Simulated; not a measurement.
Crystal: YSi.

```
CELL_PARAMETERS angstrom
2.14330 -5.28377 0.00000
2.14330 5.28377 0.00000
0.00000 0.00000 3.83365
ATOMIC_POSITIONS crystal
Y 0.85937 0.14063 0.25000
Y 0.14063 0.85937 0.75000
Si 0.57552 0.42448 0.25000
Si 0.42448 0.57552 0.75000
```

The cell is a database's computed one.

- Program: an electronic-structure code
- Task: relaxation of cell and atoms
- Functional: PBEsol
- Dispersion: D4
- Potentials or basis: built-in PAW
- Cutoff: 420 eV (not typed: the program's choice for these potentials)
- k mesh: 7 × 7 × 7
- Occupations: fermi-dirac, width 0.05 eV
- Spin: no spin polarisation

At the start: volume 21.71 Å³/atom.

Question: How do energy, volume and symmetry change on relaxing?

Answer: It ends after 6 steps and the volume is 20.74 Å³/atom (-4.4 %); space group Cmcm (No. 63, to 0.05 Å).

The path:
```
step  energy change (eV)  largest force (eV/Å)  volume (Å³)
   1              0.0000                0.0669        86.83
   2             -0.0524                0.0311        83.33
   3             -0.0530                0.0024        83.05
   4             -0.0531                0.0110        82.97
   5             -0.0531                0.0027        82.97
   6             -0.0528                0.0027        82.97
```

Final structure:
```yaml
crystal:
  lattice:
    - [2.10328, -5.20139, 0.00000]
    - [2.10328, 5.20139, 0.00000]
    - [0.00000, 0.00000, 3.79207]
  atoms:
    - { symbol: Y, position: [0.85950, 0.14050, 0.25000] }
    - { symbol: Y, position: [0.14050, 0.85950, 0.75000] }
    - { symbol: Si, position: [0.57608, 0.42392, 0.25000] }
    - { symbol: Si, position: [0.42392, 0.57608, 0.75000] }
```

Caveat: the plane-wave basis is chosen anew once the cell has moved, so the energies of steps on either side of that aren't comparable; pairwise dispersion overbinds metals, which lowers pressure and volume; the PAW data sets come from PBE, with cores solved anew for the run's functional, which leaves a small shift of forces and pressure.

Cost: the PBEsol+D4 cell relaxation behind this (4 atoms in its input) took 26 s of wall time on 2 threads of Arm Neoverse V1, with a peak memory of 0.42 GiB. Command: `dft run input.yaml --threads 2 --pin off --max-ram 5632MiB --backend cpu --events-out ev --progress --plain --runs-dir out`. The host was shared, and the program was a development build.
